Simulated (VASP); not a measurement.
A calculation with VASP 6.6.1 of RbCl (ASE script, Cartesian positions):

Contents of run.py:

```python
from ase.calculators.vasp import Vasp
from ase.dft.bandgap import bandgap
from ase.io import read

atoms = read('RbCl.xyz')
calc = Vasp(
    directory='calc',
    xc='lda',
    pp='LDA',
    setups='recommended',
    pp_version='54',
    prec='Accurate',
    encut=520,
    ediff=1e-07,
    ismear=0,
    sigma=0.02,
    lreal=False,
    lasph=True,
    nelm=80,
    algo='Normal',
    isif=2,
    lwave=False,
    lcharg=False,
    kpts=[7, 7, 7],
    gamma=True,
)
atoms.calc = calc

print('energy (eV):', atoms.get_potential_energy())
print('free energy (eV):', atoms.get_potential_energy(force_consistent=True))
print('forces (eV/A):')
print(atoms.get_forces())
print('stress (eV/A^3, Voigt):', atoms.get_stress())
print('Fermi level (eV):', calc.get_fermi_level())
gap, top, bottom = bandgap(calc)
print('band gap (eV):', gap, 'from (spin, k, band)', top, 'to', bottom)
```

The input RbCl.xyz:

```xyz
2
Lattice="3.9359705100 0.0000000000 0.0000000000 0.0000000000 3.9359705100 0.0000000000 0.0000000000 0.0000000000 3.9359705100" Properties=species:S:1:pos:R:3 pbc="T T T"
Rb     0.0000000000      0.0000000000      0.0000000000
Cl     1.9679852550      1.9679852550      1.9679852550
```

Potentials or basis: VASP PAW LDA potentials, release 54 (Rb_sv, Cl).

Launch:

```console
$ python run.py
```

Measurements of this composition are mostly on another form, of space group No. 225.

Problem. Write the same calculation in another form: native input, structure from a POSCAR.

Solution. As run:

The input INCAR:

```
ALGO = Normal
EDIFF = 1E-6
ENCUT = 520
GGA = CA
ISIF = 2
ISMEAR = 0
LASPH = T
LCHARG = F
LREAL = F
LWAVE = F
NBANDS = 15
NELM = 80
PREC = Accurate
SIGMA = 0.02
```

File KPOINTS:

```
k-points
0
Gamma
  7 7 7
```

POSCAR

```
RbCl
3.936
    0.999992507622      0.000000000000      0.000000000000
    0.000000000000      0.999992507622      0.000000000000
    0.000000000000      0.000000000000      0.999992507622
Rb Cl
1 1
Direct
    0.0000000000      0.0000000000      0.0000000000
    0.5000000000      0.5000000000      0.5000000000
```

Potentials or basis: VASP PAW LDA potentials, release 54 (Rb_sv, Cl).

Run with:

```sh
$ cat potpaw_LDA.54/Rb_sv/POTCAR potpaw_LDA.54/Cl/POTCAR > POTCAR
$ mpirun -np 1 vasp_std > vasp.out
```

Both were run:

|  | ASE script, Cartesian positions | native input, structure from a POSCAR |
| --- | --- | --- |
| Pressure | -2.3 GPa | -2.3 GPa |
| Band gap on the k mesh | 4.56 eV, indirect (least direct gap 4.63 eV) | 4.56 eV, indirect (least direct gap 4.63 eV) |

Keys that steer only the numerical path or the files written may differ.

Caveat: an odd mesh through Γ misses points on the zone boundary, where band edges often lie.

Of two timed runs behind this (LDA single point; inputs of 2 atoms), the shorter needed 10 s of wall time and the longer 16 s, on one MPI rank of Intel Xeon Platinum 8488C (Sapphire Rapids). The hosts were shared with other jobs, which can slow a run.
